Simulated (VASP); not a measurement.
Wanted: the native input for a VASP 6.6.1 run.

| Item | Value |
| --- | --- |
| Task | relaxation of cell and atoms |
| Functional | vdW-DF-cx |
| Potentials or basis | VASP PAW PBE potentials, release 64 (Sn_d, Sr_sv, O) |
| Cutoff | 600 eV |
| k mesh | 5 × 5 × 5 |
| Occupations | fermi-dirac, width 0.05 eV |
| Spin | no spin polarisation |
| Further INCAR settings | ALGO = Normal; EDIFF = 1e-06; IBRION = 2; EDIFFG = -0.005; NSW = 40; ISIF = 3 |

The structure of Sr3SnO lies in POSCAR:

```
Sr3SnO
1.0
    5.1200000000      0.0000000000      0.0000000000
    0.0000000000      5.1200000000      0.0000000000
    0.0000000000      0.0000000000      5.1200000000
Sn Sr O
1 3 1
Direct
    0.0000000000      0.0000000000      0.0000000000
    0.5000000000      0.5000000000      0.0000000000
    0.5000000000      0.0000000000      0.5000000000
    0.0000000000      0.5000000000      0.5000000000
    0.5000000000      0.5000000000      0.5000000000
```

These files were run (other wordings do the same):

INCAR

```
SYSTEM = Sr3SnO
AGGAC = 0.0 ; ALGO = Normal
EDIFF = 1E-6 ; EDIFFG = -0.005
ENCUT = 600 ; GGA = CX
IBRION = 2 ; ISIF = 3
ISMEAR = -1 ; LASPH = .True.
LCHARG = .False. ; LREAL = .False.
LUSE_VDW = .True. ; LWAVE = .False.
NELM = 60 ; NSW = 40
PREC = Accurate ; SIGMA = 0.05
```

KPOINTS

```
k-points
0
Gamma
  5 5 5
  0 0 0
```

Potentials or basis: VASP PAW PBE potentials, release 64 (Sn_d, Sr_sv, O).

The run is started by

```bash
$ cat potpaw_PBE.64/Sn_d/POTCAR potpaw_PBE.64/Sr_sv/POTCAR potpaw_PBE.64/O/POTCAR > POTCAR
$ mpirun -np 1 vasp_std > vasp.out
```

It gave:

* Relaxed volume: 26.59 Å³/atom
* Relaxed cell: a = 5.104 Å, b = 5.104 Å, c = 5.104 Å, α = 90.00°, β = 90.00°, γ = 90.00°
* Space group after relaxing (to 0.05 Å): Pm-3m (No. 221)
* Energy gained by relaxing: 0.4 meV/atom
* Ionic steps: 3
* Pressure after relaxing: 0.0 GPa
* Band gap on the k mesh: none (metal or under the smearing width)

Caveat: the PAW data sets were made with another functional, which shifts forces and pressure a little.

Run time: 6.1 min on 1 thread of Intel(R) Xeon(R) Platinum 8488C (Sapphire Rapids), with other jobs on the host, peak memory 0.67 GiB.
